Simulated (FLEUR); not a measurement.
Runs of FLEUR MaX-R8.1 (later development tree) on GeSe. Symmetry: Pnma, No. 62, orthorhombic system. Conventional cell: a = 10.790 Å, b = 3.820 Å, c = 4.380 Å, α = 90.00°, β = 90.00°, γ = 90.00°. Around Se (site symmetry m) lie 3 Ge at 2.54 to 2.58 Å. Around Ge (site symmetry m) lie 3 Se at 2.54 to 2.58 Å. 

| task | level | gmax | muffin-tin radii | lmax | max iterations | mixing factor | kmax | gap on the mesh (eV) |
| --- | --- | --- | --- | --- | --- | --- | --- | --- |
| band structure | LDA | 13.7 1/bohr | Se 2.22, Ge 2.22 bohr | Se 9, Ge 9 | 60 | 0.05 | 4.41 1/bohr | 0.58 |
| band structure | PBE | 20 1/bohr | Se 2.22, Ge 2.22 bohr | Se 6, Ge 6 | 60 | 0.05 | 4 1/bohr | 0.64 |
| band structure | Wu-Cohen GGA | 11.8 1/bohr | Se 2.22, Ge 2.22 bohr | Se 9, Ge 9 | 60 | 0.05 | 3.8 1/bohr | 0.58 |
| band structure | PBE | 17.5 1/bohr | Se 2.22, Ge 2.22 bohr | Se 8, Ge 8 | 60 | 0.05 | 3.5 1/bohr | (a) |
| band structure | LDA exchange alone (X-alpha) | 13.7 1/bohr | Se 2.22, Ge 2.22 bohr | Se 9, Ge 9 | 60 | 0.05 | 4.41 1/bohr | 0.51 |

Alike in all rows: potentials or basis all-electron, FLAPW; no spin polarisation; cell as given; k mesh 3 × 7 × 6; smearing fermi-dirac 0.05 eV.

Estimate the missing entries.

(a) 0.63.

A k mesh can miss the band edges, and the runs leave out spin-orbit coupling on Ge, Se.

Cost: 5 timed runs behind this (inputs of 8 atoms) needed 12 to 30 min of wall time each (median 24 min), on one thread of Arm Neoverse N1 or Arm Neoverse V1. Among them: PBE band structure (2 runs), 12 to 24 min each; Xalpha band structure, 27 min; LDA band structure, 30 min. The times give a sense of scale, and aren't a controlled comparison. The hosts were shared with other jobs.
